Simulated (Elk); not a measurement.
# Band structure of AgBr

```
Ag Br
1.0
     3.60407    0.00000    0.00000
     0.00000    3.60407    0.00000
     0.00000    0.00000    3.60407
Ag Br
1 1
Direct
  0.00000 0.00000 0.00000
  0.50000 0.50000 0.50000
```

Atom numbers follow the list: Ag1, Br2.

Structure from Materials Project entry mp-1060967 (possibly hypothetical), not relaxed further.

These are results of Elk 11.2.3 with local patches, DFT, PBE, all-electron APW+lo, Dirac cores, scalar-relativistic bands, not measurements.

The runs use a Γ-centred 8×8×8 k mesh, Fermi–Dirac smearing of 0.0544 eV, R·Kmax = 8 on the mean sphere radius, lmax = 10, no spin polarisation; no run of a second program bears this one out, and levels, gaps and moments can depend on Elk's basis and start.

Points in fractions of the reciprocal vectors of this cell: Γ (0, 0, 0), X (0, 0.5, 0), M (0.5, 0.5, 0), R (0.5, 0.5, 0.5). The path joins them by straight lines in the order Γ–X–M–Γ–R–X–R–M; legs that retrace an earlier one aren't tabulated. Energies are in eV from the top of the valence band.

Problem. List the levels at Γ between -14 and 8 eV.

Solution. -3.02 (×2), -2.31 (×3), -1.30 (×3), 0.07.

Problem. List the levels at R between -14 and 8 eV.

Solution. -13.49, -4.30 (×3), -2.05 (×2), -0.54 (×3), 3.94 (×3), 5.03.

Problem. List the levels at M between -14 and 8 eV.

Solution. -13.83, -3.54 (×2), -2.83, -2.53 (×2), -2.53, -2.07, -0.55, 1.77.

Problem. What is the band gap?

Solution. 0.07 eV, indirect from X (0, 0.5, 0) to Γ (so small a gap may close at points that the mesh and path miss).

Problem. What is the character of the state at the top of the valence band on the path?

Solution. Br p 62 %, Ag d 24 % inside the spheres, with 13 % between them (or in higher l).

Problem. What is the character of the state at the bottom of the conduction band on the path?

Solution. Ag s 41 %, Br s 14 % inside the spheres, with 45 % between them (or in higher l).

Kohn–Sham gaps of semilocal functionals usually fall short of measured ones.

The Elk run behind this (2 atoms in its input) took 53 s of wall time on one thread (processor not recorded).
